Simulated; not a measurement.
The geometry is COD entry 1510727, unchecked; take it as a test cell.

YB2Ir3: DFT, PBE, PAW with the program's default frozen-core files, scalar-relativistic.

```yaml
crystal:
  lattice:
    - [2.716, -4.699, 0.0]
    - [2.716, 4.699, 0.0]
    - [-0.02055, 0.0, 3.09893]
  atoms:
    - { symbol: "Y", position: [0.0, 0.0, 0.0] }
    - { symbol: B, position: [0.668, 0.332, 0.0] }
    - { symbol: B, position: [0.332, 0.668, 0.0] }
    - { symbol: Ir, position: [0.0, 0.5, 0.5] }
    - { symbol: Ir, position: [0.5, 0.0, 0.5] }
    - { symbol: Ir, position: [0.5, 0.5, 0.5] }
kpoints:
  mp_grid: { grid: [6, 6, 9] }
  band_path:
    path:
      - [0.0, 0.0, 0.0]
      - [-0.5, 0.5, 0.0]
      - [-0.5, 0.5, 0.5]
      - [0.0, 0.0, 0.5]
      - [0.0, 0.0, 0.0]
      - [-0.5, 0.0, 0.5]
      - [0.0, 0.0, 0.0]
      - [-0.5, 0.0, 0.0]
    npoints: 8
scf:
  occupations: { method: fermi_dirac, width: 0.05 }
hamiltonian:
  xc: pbe
  pseudopotentials: { kind: paw }
output:
  forces: true
  stress: true
  eigenvalues: true
  efg: { contact_densities: true }
  populations: true
  bader: true
  dos: { projected: true, de: 0.2, e_range: [-14, 8] }
```

Output:

```
Y, Ir: output.efg is read without spin–orbit coupling, which moves field gradients at and beside such atoms by some per cent and up to a factor of two; PAW files take it under magnetization.noncollinear and magnetization.spin_orbit
Engine: dft
Pseudopotentials: kind: paw
Pseudopotential: Y, paw, valence charge 11, recommended cutoff 420 eV (normal)
Pseudopotential: B, paw, valence charge 3, recommended cutoff 420 eV (normal)
Pseudopotential: Ir, paw, valence charge 17, recommended cutoff 420 eV (normal)
Functional definition: PBE
  parameter kappa = 0.804
  parameter beta = 0.06672455060314922
  exchange = pbe_x(kappa = kappa, mu = beta*pi^2/3)
  correlation = pbe_c(beta = beta)
Crystal: 6 atoms, lattice volume = 79.100 Å³
Basis set: ecut = 420 eV, 1557 PW (Γ), exchange–correlation on 80×80×48 points (8 copies of the dense FFT grid, shifted against one another)
Bands: 41, of which v1, the nominal top of the filled ones, is band 34 counted from 1 (33 counted from 0)
Symmetry: 4 space group operations
Space group: C2/m (ITA 12), of the structure as read, at distance tolerance 4.3e-5 Å
k-points: 97 of 324
Non-local potential: Y, projectors of the file, l = 0: 3, l = 1: 2, l = 2: 2, l = 3: 1
Non-local potential: B, projectors of the file, l = 0: 2, l = 1: 2, l = 2: 1
Non-local potential: Ir, projectors of the file, l = 0: 3, l = 1: 2, l = 2: 2, l = 3: 1
PAW form: soft (Blöchl's): semilocal exchange-correlation on the pseudo side does not see the compensation charge
PAW one-centre angular grid: Y, 590 points (default); XC on 64 Gauss nodes
PAW one-centre angular grid: B, 110 points (default); XC on 64 Gauss nodes
PAW one-centre angular grid: Ir, 590 points (default); XC on 64 Gauss nodes
Initial density: superposition of atomic densities (neutral atoms: chi_scale 0, normalization atom), corrected by the library's trained network
Initial wavefunctions: pseudopotential atomic-orbital guess
Functional: x = pbe(κ = 0.804, μ = 0.2195149727645171), c = pbe(β = 0.06672455060314922)
SCF iter   1: F=—  HF=-39970.477182 eV  |F-HF|=—  |Δ(HF+E_count)|=         —  Δρ=4.06e-3  dr2=1.92e-2  ethr=1.77e-3  ⟨swp⟩=5.8  Hψ=14034  notcnv=0  defer=12
preconditioner: auto → Kerker (q_TF=auto, 2.660 Å⁻¹)  [metal: Δε(μ)=0.010 eV  Ē_g=9.610 eV  σ=0.050 eV  W_gap=0.05  n_scr=26 (ndim 8)  ℏωp=27.1 eV  f_vac=0.000  D(μ)=2.14/eV (n_scr^D=8)]
SCF iter   2: F=—  HF=-39970.476880 eV  |F-HF|=—  |Δ(HF+E_count)|=   3.02e-4  Δρ=2.13e-3  dr2=6.45e-3  ethr=2.82e-5  ⟨swp⟩=1.9  Hψ=5101  notcnv=0  defer=16
SCF iter   3: F=—  HF=-39970.476206 eV  |F-HF|=—  |Δ(HF+E_count)|=   6.74e-4  Δρ=3.71e-4  dr2=1.89e-4  ethr=9.49e-6  ⟨swp⟩=2.1  Hψ=4795  notcnv=0  defer=16
SCF iter   4: F=—  HF=-39970.476165 eV  |F-HF|=—  |Δ(HF+E_count)|=   4.03e-5  Δρ=9.39e-5  dr2=5.99e-6  ethr=2.78e-7  ⟨swp⟩=2.0  Hψ=5557  notcnv=0  defer=16
SCF iter   5: F=—  HF=-39970.476161 eV  |F-HF|=—  |Δ(HF+E_count)|=   4.48e-6  Δρ=2.66e-5  dr2=7.28e-7  ethr=8.80e-9  ⟨swp⟩=2.1  Hψ=5776  notcnv=0  defer=16
SCF iter   6: F=-39970.476161 eV  HF=-39970.476161 eV  |F-HF|=2.12e-8  |Δ(HF+E_count)|=   9.08e-8  Δρ=7.07e-6  dr2=6.01e-8  ethr=1.47e-10  ⟨swp⟩=7.6  Hψ=15308  notcnv=0
SCF 1 converged in 6 iterations: F = -39970.476161 eV  dr2 = 6.01e-8
  greatest PAW one-centre occupation: 1.000 electrons in one spin orbital (limit 2), on the Ir atom at site 4 (counted from 0), in its partial waves of l = 0
NSCF: frozen V_eff on 57 k-points
SCF converged after 6 iterations
Free energy (F): -39970.476161 eV
Harris-Foulkes:  -39970.476161 eV  (|F-HF|=2.12e-8)
Internal energy: -39970.458057 eV  (E = F + TS)
E sigma→0 (E₀):  -39970.467109 eV
Entropy (-TS):   -0.018104 eV (-3.017 meV/atom)
Fermi energy:    19.810133 eV
--- Per-component energies (eV) ---
  E_band       = -479.493125
  E_kinetic    = 2277.871834
  E_local      = -4929.534706  (includes V_loc(G=0)·N_el)
  E_nonlocal   = 290.308856
  E_hartree    = 1909.491076
  E_xc         = -1046.153650
  E_vxc        = -1181.935013  (∫ρ·V_xc dr)
  E_paw        = -30653.357735  (= ΣΔE_a)
  E_vpaw       = -755.183556  (= ΣTr[D̂ρ^β])
  E_aug_tail   = 0.000173  (compensation charges beyond the density's cutoff)
  E_ewald      = -7819.083905
  E_smearing   = -0.018104  (= −TS)
  E_closure    = 0.000000  (closes the sum)
  Σ components = -39970.476161   (vs F -39970.476161, Δ=0.00e0)
--- Forces (eV/Å), atoms counted from 1 ---
  atom   1  Y      0.00000000     0.00000000     0.00000000
  atom   2  B      0.00000000     0.14368093    -0.00000000
  atom   3  B      0.00000000    -0.14368093     0.00000000
  atom   4  Ir     0.00000000     0.00000000     0.00000000
  atom   5  Ir     0.00000000     0.00000000     0.00000000
  atom   6  Ir     0.00000000     0.00000000     0.00000000
  max |Σ_I F_I| component: 2.52e-29 eV/Å
--- Stress (GPa, compression-positive) ---
        6.929615      -0.000000       0.943118
       -0.000000       6.931312      -0.000000
        0.943118      -0.000000       7.895233
  P = ⅓ Tr σ = 7.2521 GPa (72.521 kbar)
--- PAW observables at the nuclei: V_zz in 10²¹ V/m², potentials from the cell's mean, atoms counted from 1 ---
  atom   1  Y  V_zz =    +7.526181   η = 0.0027   by run symmetry: allowed
            electrostatic potential = -5727.605953 V   contact ρ = 443893.878693 e/Å³
  atom   2  B  V_zz =    -0.342395   η = 0.0640   by run symmetry: allowed
            electrostatic potential = -338.333981 V   contact ρ = 486.873154 e/Å³
  atom   3  B  V_zz =    -0.342395   η = 0.0640   by run symmetry: allowed
            electrostatic potential = -338.333981 V   contact ρ = 486.873154 e/Å³
  atom   4  Ir V_zz =   +15.734355   η = 0.2932   by run symmetry: allowed
            electrostatic potential = -15790.484532 V   contact ρ = 11166121.992405 e/Å³
  atom   5  Ir V_zz =   +15.734355   η = 0.2932   by run symmetry: allowed
            electrostatic potential = -15790.484532 V   contact ρ = 11166121.992405 e/Å³
  atom   6  Ir V_zz =   +16.432387   η = 0.2206   by run symmetry: allowed
            electrostatic potential = -15790.489290 V   contact ρ = 11166116.684442 e/Å³
--- Band table (eV; the first three rows and the last of 97) ---
  k-point 0: bands = ["-72.7094", "-72.6797", "-72.6638", "-30.2081", "-29.7598", "-29.7501", "-29.6345", "-29.5726", "-29.5536", "-29.3518", "-29.3490", "-29.2035", "-22.7124", "-2.7222", "-2.7191", "-2.3306", "7.3797", "12.0478", "12.0724", "12.8990", "12.9689", "13.1905", "14.0516", "14.7793", "14.8119", "16.6254", "16.6391", "17.9118", "17.9400", "18.1297", "18.2047", "18.6926", "18.7308", "19.0594", "20.1584", "20.5060", "21.1015", "22.4296", "22.4502", "24.7884", "24.8759"]
  k-point 1: bands = ["-72.7090", "-72.6793", "-72.6634", "-30.2067", "-29.7584", "-29.7488", "-29.6479", "-29.5851", "-29.5661", "-29.3507", "-29.3479", "-29.2026", "-22.6981", "-2.7082", "-2.7050", "-2.4696", "7.5960", "11.7682", "12.3128", "12.3317", "13.1774", "14.1765", "14.2076", "14.8973", "14.9346", "15.8775", "15.9017", "17.9705", "17.9985", "18.2895", "18.3064", "18.9012", "19.0518", "19.0853", "19.8989", "20.9533", "21.1081", "22.3157", "22.3321", "23.9338", "23.9576"]
  k-point 2: bands = ["-72.7080", "-72.6783", "-72.6624", "-30.2029", "-29.7549", "-29.7453", "-29.6817", "-29.6168", "-29.5976", "-29.3480", "-29.3452", "-29.2004", "-22.6616", "-2.8075", "-2.6725", "-2.6693", "8.2025", "10.7981", "13.0162", "13.0257", "13.0622", "14.5917", "14.8542", "14.8793", "15.2578", "15.3139", "15.3497", "17.9230", "17.9672", "18.1285", "18.1555", "18.5323", "19.4233", "19.4316", "19.4616", "21.1247", "21.9114", "21.9168", "22.1335", "24.0268", "24.0476"]
  k-point 96: bands = ["-72.6993", "-72.6765", "-72.6675", "-30.0473", "-29.8412", "-29.7270", "-29.7063", "-29.6760", "-29.6750", "-29.3977", "-29.3216", "-29.2587", "-22.5929", "-3.3778", "-2.5961", "-2.5930", "10.2685", "10.8765", "11.6971", "13.3577", "13.8397", "14.3564", "14.6425", "15.1022", "15.9503", "15.9598", "16.1244", "16.6247", "16.9024", "17.2681", "18.1324", "18.3176", "18.7455", "19.2770", "20.0986", "20.5777", "21.7559", "21.9735", "24.0033", "24.2071", "24.5673"]
--- Löwdin populations: 6 sites ---
  site symbol       q [e]
     0      Y     10.7297
     1      B      3.8150
     2      B      3.8150
     3     Ir     16.4136
     4     Ir     16.4136
     5     Ir     16.4190
  spilling = 0.005797 (of n_electrons = 68.000000)
--- Bader charges: 6 sites ---
  site symbol  charge [e]  shift [e]
     0      Y      1.7117     0.0000
     1      B      0.0431     0.0057
     2      B      0.0431     0.0057
     3     Ir     -0.6022     0.0039
     4     Ir     -0.6022     0.0039
     5     Ir     -0.5934     0.0037
  estimated error of the sums over rays = 4.3e-4 e
```

populations.tsv:

```
# site	symbol	l	j	q
# orbitals = lowdin
# n_electrons = 68.000000
# spilling = 0.005797
0	Y	0_4S	-	1.960634
0	Y	0_5S	-	0.575254
0	Y	1_4P	-	5.975743
0	Y	2_4D	-	2.218020
1	B	0_2S	-	1.078595
1	B	1_2P	-	2.736373
2	B	0_2S	-	1.078595
2	B	1_2P	-	2.736373
3	Ir	0_5S	-	1.965904
3	Ir	0_6S	-	0.625339
3	Ir	1_5P	-	5.982672
3	Ir	2_5D	-	7.839684
4	Ir	0_5S	-	1.965904
4	Ir	0_6S	-	0.625339
4	Ir	1_5P	-	5.982672
4	Ir	2_5D	-	7.839684
5	Ir	0_5S	-	1.966744
5	Ir	0_6S	-	0.626694
5	Ir	1_5P	-	5.983324
5	Ir	2_5D	-	7.842284
```

bader_charges.tsv:

```
# site	symbol	x_ang	y_ang	z_ang	partial_charge_e	electrons	volume_ang3	relative_density_drop	shared_charge_e	partial_wave_shift_e
# quadrature_error_electrons = 4.3e-4
0	Y	0.0000	0.0000	0.0000	1.71169	37.28831	13.66	-	1.71169	0.00000
1	B	2.7160	-1.5789	0.0000	0.04309	4.95691	6.82	-	0.04309	0.00574
2	B	2.7160	1.5789	0.0000	0.04307	4.95693	6.82	-	0.04307	0.00574
3	Ir	1.3477	2.3495	1.5495	-0.60222	77.60222	17.25	-	-0.60222	0.00387
4	Ir	1.3477	-2.3495	1.5495	-0.60224	77.60224	17.25	-	-0.60224	0.00387
5	Ir	2.7057	0.0000	1.5495	-0.59338	77.59338	17.31	-	-0.59338	0.00374
```

Cost: the run behind this (6 atoms in its input) needed 1.9 min (wall time) on 2 threads (processor not recorded). The program was a development build.
